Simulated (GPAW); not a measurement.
# MgSe (F-43m) in GPAW: single point with PBE

Aim: the single point of MgSe with PBE.

Program: GPAW 26.7.0. These are calculated values, not measurements. Logs are shortened: lines on timing, memory, paths and dates and some standing lists are left out, and cuts for length are marked. The log counts tension as positive stress, the text compression.

### 1 Starting point

It takes space group F-43m (No. 216, cubic). Conventional cell: a = 5.938 Å, b = 5.938 Å, c = 5.938 Å, α = 90.00°, β = 90.00°, γ = 90.00°. Se (site symmetry -43m) is surrounded by 4 Mg at 2.57 Å. Mg (site symmetry -43m) is surrounded by 4 Se at 2.57 Å.

The cell comes from a database or a generator and needn't be the stable form of this composition.

### 2 Single point, PBE

run.py

```python
from ase import Atoms
from ase.dft.bandgap import bandgap
from ase.io import write
from ase.units import GPa
from gpaw import GPAW, PW

atoms = Atoms(['Se', 'Mg'],
              cell=[[0.0, 2.9689276942, 2.9689276942],
                    [2.9689276942, 0.0, 2.9689276942],
                    [2.9689276942, 2.9689276942, 0.0]],
              scaled_positions=[[0.75, 0.75, 0.75],
                                [0.0, 0.0, 0.0]],
              pbc=True)

calc = GPAW(mode=PW(600),
            xc='PBE',
            kpts={'size': (6, 6, 6), 'gamma': True},
            occupations={'name': 'fermi-dirac', 'width': 0.05},
            nbands=16,
            maxiter=120,
            txt='gpaw.txt')
atoms.calc = calc
energy = atoms.get_potential_energy()
forces = atoms.get_forces()
stress = atoms.get_stress()
calc.write('gs.gpw')
write('result.traj', atoms)
print(f'Energy: {energy:.6f} eV')
print('Forces (eV/A):')
print(forces.round(4))
print('Stress (GPa):', (stress / GPa).round(3))
print('Fermi level:', round(calc.get_fermi_level(), 4), 'eV')
print(f'Gap: {bandgap(calc)[0]:.4f} eV, direct: {bandgap(calc, direct=True)[0]:.4f} eV')
```

Potentials or basis: GPAW PAW data sets (gpaw-data 1.2.1), pw.

Run with:

```sh
$ OMP_NUM_THREADS=1 python run.py
```

gpaw.txt:

```text
__  _  _
 | _ |_)|_||  |
 |__||  | ||/\| - 26.7.0

Input parameters:
  mode=PW(ecut=600.0),
  kpts=MonkhorstPack(size=(6, 6, 6), gamma=True),
  maxiter=120,
  nbands=16,
  occupations=Occupations(name='fermi-dirac', width=0.05),
  xc=XC(name='PBE')

Diagonalizing LCAO Hamiltonian
Converting LCAO to pw mode

                     Se

       Mg

Atoms  # Å, Bohr magnetons
|   | symbol |        x |        y |        z |    initial magnetic moments |
|---|--------|----------|----------|----------|-----------------------------|
| 0 |     Se | 4.453392 | 4.453392 | 4.453392 | ( 0.0000,  0.0000,  0.0000) |
| 1 |     Mg | 0.000000 | 0.000000 | 0.000000 | ( 0.0000,  0.0000,  0.0000) |

Unit cell  # Å
| periodic |        x |        y |        z |  lengths |    angles |
|----------|----------|----------|----------|----------|-----------|
|      yes | 0.000000 | 2.968928 | 2.968928 | 4.198698 | 60.000000 |
|      yes | 2.968928 | 0.000000 | 2.968928 | 4.198698 | 60.000000 |
|      yes | 2.968928 | 2.968928 | 0.000000 | 4.198698 | 60.000000 |

Number of symmetries: 24
Symmetry operations  # r_c * U_cc + t_c -> r_c
|    | kind |            matrix            |
|----|------|------------------------------|
|  0 |  E   |  1, 0, 0,  0, 1, 0,  0, 0, 1 |
|  1 |  σ   |  1, 0, 0,  0, 0, 1,  0, 1, 0 |
|  2 |  σ   |  1, 0,-1,  0, 1,-1,  0, 0,-1 |
|  3 |  C3  |  1, 0,-1,  0, 0,-1,  0, 1,-1 |
|  4 |  C3  |  1,-1, 0,  0,-1, 1,  0,-1, 0 |
|  5 |  σ   |  1,-1, 0,  0,-1, 0,  0,-1, 1 |
|  6 |  σ   |  0, 1, 0,  1, 0, 0,  0, 0, 1 |
|  7 |  C3  |  0, 1, 0,  0, 0, 1,  1, 0, 0 |
|  8 |  C2  |  0, 1,-1,  1, 0,-1,  0, 0,-1 |
|  9 |  S4  |  0, 1,-1,  0, 0,-1,  1, 0,-1 |
| 10 |  C3  |  0, 0, 1,  1, 0, 0,  0, 1, 0 |
| 11 |  σ   |  0, 0, 1,  0, 1, 0,  1, 0, 0 |
| 12 |  S4  |  0, 0,-1,  1, 0,-1,  0, 1,-1 |
| 13 |  C3  |  0, 0,-1,  0, 1,-1,  1, 0,-1 |
| 14 |  S4  |  0,-1, 1,  1,-1, 0,  0,-1, 0 |
| 15 |  C2  |  0,-1, 1,  0,-1, 0,  1,-1, 0 |
| 16 |  C3  |  0,-1, 0,  1,-1, 0,  0,-1, 1 |
| 17 |  S4  |  0,-1, 0,  0,-1, 1,  1,-1, 0 |
| 18 |  S4  | -1, 1, 0, -1, 0, 1, -1, 0, 0 |
| 19 |  C3  | -1, 1, 0, -1, 0, 0, -1, 0, 1 |
| 20 |  C3  | -1, 0, 1, -1, 1, 0, -1, 0, 0 |
| 21 |  S4  | -1, 0, 1, -1, 0, 0, -1, 1, 0 |
| 22 |  σ   | -1, 0, 0, -1, 1, 0, -1, 0, 1 |
| 23 |  C2  | -1, 0, 0, -1, 0, 1, -1, 1, 0 |

BZ-sampling:
  Number of BZ points: 216
  Number of IBZ points: 16

  Monkhorst-Pack size: [6, 6, 6]
  Monkhorst-Pack shift: [0.08333333333333333, 0.08333333333333333, 0.08333333333333333]

K-points  # in reciprocal-cell coordinates
|     |                                coordinates |     weight |
|-----|--------------------------------------------|------------|
|   0 | (  0.00000000,   0.00000000,   0.00000000) | 0.00462963 |
|   1 | (  0.16666667,   0.16666667,   0.00000000) | 0.02777778 |
|   2 | (  0.16666667,   0.16666667,   0.16666667) | 0.03703704 |
|   3 | (  0.33333333,   0.16666667,   0.16666667) | 0.05555556 |
|   4 | (  0.33333333,   0.33333333,  -0.33333333) | 0.05555556 |
|   5 | (  0.33333333,   0.33333333,   0.00000000) | 0.02777778 |
|   6 | (  0.33333333,   0.33333333,   0.16666667) | 0.11111111 |
|   7 | (  0.33333333,   0.33333333,   0.33333333) | 0.03703704 |
|   8 | (  0.50000000,   0.33333333,  -0.33333333) | 0.11111111 |
|   9 | (  0.50000000,   0.33333333,  -0.16666667) | 0.05555556 |
| ... |                                            |            |
|  15 | (  0.50000000,   0.50000000,   0.50000000) | 0.01851852 |

Plane wave coefficients: 1807
Cutoff: 600.0 eV

Spin-components: 1 (collinear spins)
Bands:           16
Projectors:      10
Spin-degeneracy: 2
Datatype:        complex128

Parallelization:
  kpt:    1
  domain: 1
  band:   1

Density:
  Valence electrons: 16.0
  Components: 1
  Grid points: [24 24 24]
  Charge: 0.0  # |e|

Potential:
  Grid points: [24 24 24]

species:
  Se:
    name:    Selenium
    Z:       34.0
    valence: 6
    core:    28
    charge:  0.0  # [|e|]
    compensation charges:
      type: gauss
      rc: 0.27  # [Å]
      lmax: 2
    cutoffs:
      filter: 1.77  # [Å]
      core: 2.67  # [Å]
    projectors
    | kind |    occ | energy [eV] | rcut [Å] |
    |------|--------|-------------|----------|
    |   4s |  2.000 |     -17.277 |    0.847 |
    |   4p |  4.000 |      -6.512 |    1.005 |
    |    s |        |       9.935 |    0.847 |
    |    p |        |      20.699 |    1.005 |
    |    d |        |       0.000 |    0.847 |

    Using partial waves for Se as LCAO basis

  Mg:
    name:    Magnesium
    Z:       12.0
    valence: 10
    core:    2
    charge:  0.0  # [|e|]
    compensation charges:
      type: gauss
      rc: 0.33  # [Å]
      lmax: 2
    cutoffs:
      filter: 1.86  # [Å]
      core: 0.54  # [Å]
    projectors
    | kind |    occ | energy [eV] | rcut [Å] |
    |------|--------|-------------|----------|
    |   2s |  2.000 |     -79.840 |    1.090 |
    |   3s |  2.000 |      -4.705 |    1.090 |
    |   2p |  6.000 |     -46.613 |    1.085 |
    |   3p |  0.000 |      -1.330 |    1.085 |
    |    d |        |       0.000 |    1.037 |

    Using partial waves for Mg as LCAO basis

Reference energy: -71553.177019  # eV

eigensolver:
  PPCG
  Converge bands: occupied
  niter=2

density mixing:
  MSR1-Mixer
  Pratt-step length: 0.05
  Maximum mixing coefficient: 0.75
  Old densities: 10
  SVD Regularization: 0.005
  Good broyden scale: 1.0
  Trust region scale: 1.0
  Backstep threshold: 4.0
  History deletion threshold: 6.0
  Fourier metric: weight=20.0, sigma=0.015

occupation numbers:
  Fermi-Dirac:
    width: 0.0500  # eV

poisson solver:
  ecut: 4800.0  # eV

xc functional:
  name: PBE with 2 nearest neighbor stencil

convergence criteria:
- Maximum [total energy] change in last 3 cyles: 0.0005 eV / valence electron
- Maximum integral of absolute [dens]ity change: 0.0001 electrons / valence electron
- Maximum integral of absolute [eigenst]ate change: 4e-08 eV^2 / valence electron
maximum number of iterations: 120

SCF iterations
|iter     | |      energy | eigst |  dens |
|---------|-|-------------|-------|-------|
|iter:   1| |   -7.869944 | -0.02 |       |
|iter:   2| |   -7.816045 | -1.86 | -1.11 |
|iter:   3| |   -7.609187 | -1.61 | -1.15 |
|iter:   4| |   -7.616013 | -3.32 | -1.77 |
|iter:   5| |   -7.617553 | -3.72 | -2.20 |
|iter:   6| |   -7.617574c| -5.51 | -3.28 |
|iter:   7| |   -7.617578c| -6.49 | -3.69 |
|iter:   8| |   -7.617578c| -7.85c| -4.90c|

Converged in 8 steps
Energy contributions relative to reference atoms: (reference = -71553.177019)

Energy contributions:
  Kinetic:          10.344589
  Coulomb:          -9.221788
  Zero:             -0.045953
  External:          0.000000
  Xc:               -8.694426
  Entropy:          -0.000000
  Spinorbit:         0.000000
  ----------------------------
  Free energy:      -7.617578
  Extrapolated:     -7.617578

dipole moment: (-5.343618, -5.343618, -5.343618)  # |e|*Ang

Fermi level: 3.028
Eigenvalues  # (at kpt = [0.000, 0.000, 0.000])
| band index |      eig [eV] | occ [0-2] |
|------------|---------------|-----------|
|          0 |       -72.443 |     2.000 |
|          1 |       -39.221 |     2.000 |
|          2 |       -39.221 |     2.000 |
|          3 |       -39.221 |     2.000 |
|          4 |        -9.568 |     2.000 |
|          5 |         2.037 |     2.000 |
[... 8 lines left out ...]
|         14 |        13.791 |     0.000 |
|         15 |        14.613 |     0.000 |

Gap: 2.676 eV
Transition (v -> c):
  (s=0, k=0, n=7, [0.00, 0.00, 0.00]) -> (s=0, k=0, n=8, [0.00, 0.00, 0.00])
No difference between direct/indirect transitions

Forces  # eV/Ang
|       x |        y |        z |
|---------|----------|----------|
| 0.00000 |  0.00000 | -0.00000 |  # Se   0
| 0.00000 | -0.00000 |  0.00000 |  # Mg   1

Stress tensor  # eV/Ang^3
|         x |         y |         z |
|-----------|-----------|-----------|
| -0.008424 | -0.000000 | -0.000000 |
| -0.000000 | -0.008424 | -0.000000 |
| -0.000000 | -0.000000 | -0.008424 |

# Writing to gs.gpw (mode='')
```

Wall time 16 s (1 thread of AMD EPYC 7R43 (Zen 3), shared host); peak memory 0.15 GiB.

What came out:

```
Free energy            : -7.6176 eV
Pressure               : 1.3 GPa
Band gap on the k mesh : 2.68 eV, direct
```

Caveat: the cutoff is short for stress and forces, so pressures can be off by a GPa or more.
